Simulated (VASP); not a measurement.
Write the native input for VASP 6.6.1 that does the following.

- Task: relaxation of cell and atoms
- Functional: PBE
- Dispersion: D3(BJ)
- Potentials or basis: VASP PAW PBE potentials, release 64 (C)
- Cutoff: 600 eV
- k mesh: 15 × 15 × 1
- Occupations: gaussian, width 0.03 eV
- Spin: no spin polarisation
- Further INCAR settings: ALGO = Normal; EDIFF = 1e-06; IBRION = 2; EDIFFG = -0.01; NSW = 90; ISIF = 3

The structure of C lies in POSCAR:

```
C
1.0
    2.4672912600      0.0000000000      0.0000000000
   -1.2336456300      2.1367369100      0.0000000000
    0.0000000000      0.0000000000     25.8030730000
C
6
Direct
    0.0000000000      0.0000000000      0.3487956600
    0.6666666700      0.3333333400      0.3487956600
    0.0000000000      0.0000000000      0.5000000000
    0.3333333300      0.6666666600      0.5000000000
    0.0000000000      0.0000000000      0.6512043400
    0.6666666700      0.3333333400      0.6512043400
```

The slab is cut from a database's or a generator's crystal, which needn't be the stable form of the element.

These files were run (other wordings do the same):

INCAR

```
PREC     = Accurate       # precision mode
ENCUT    = 600            # plane-wave cutoff, eV
EDIFF    = 1E-6           # SCF threshold, eV
ISMEAR   = 0              # smearing method
SIGMA    = 0.03           # smearing width, eV
LREAL    = F              # projectors in reciprocal space
LASPH    = T              # aspherical terms in the spheres
NELM     = 80             # most SCF steps
ALGO     = Normal         # electronic algorithm
ISIF     = 3              # what is computed and relaxed
LWAVE    = F              # write WAVECAR
LCHARG   = F              # write CHGCAR
GGA      = PE             # functional
IVDW     = 12             # dispersion correction
IBRION   = 2              # ionic algorithm
NSW      = 90             # ionic steps
EDIFFG   = -0.01          # ionic threshold
LATTICE_CONSTRAINTS= .TRUE. .TRUE. .FALSE.
KPAR     = 4
```

KPOINTS

```
regular mesh
0
Gamma
  15 15 1
```

Potentials or basis: VASP PAW PBE potentials, release 64 (C).

The run is started by

```sh
$ cat potpaw_PBE.64/C/POTCAR > POTCAR
$ mpirun -np 4 vasp_std > vasp.out
```

Results of the run:

```yaml
Relaxed_volume: 22.64 Å³/atom
Relaxed_cell: a = 2.466 Å, b = 2.466 Å, c = 25.803 Å, α = 90.00°, β = 90.00°, γ = 120.00°
Space_group_after_relaxing_to_0.05_Å: P-6m2 (No. 187)
Energy_gained_by_relaxing: 7.1 meV/atom
Ionic_steps: 26
Largest_force_after_relaxing: 0.010 eV/Å
Band_gap_on_the_k_mesh: 0.00 eV, direct
Dispersion_energy_per_atom: -0.131 eV
```

Run time: 4.6 min on 4 MPI ranks on Intel(R) Xeon(R) Platinum 8559C (Emerald Rapids), with other jobs on the host, peak memory 0.3 GiB a rank.
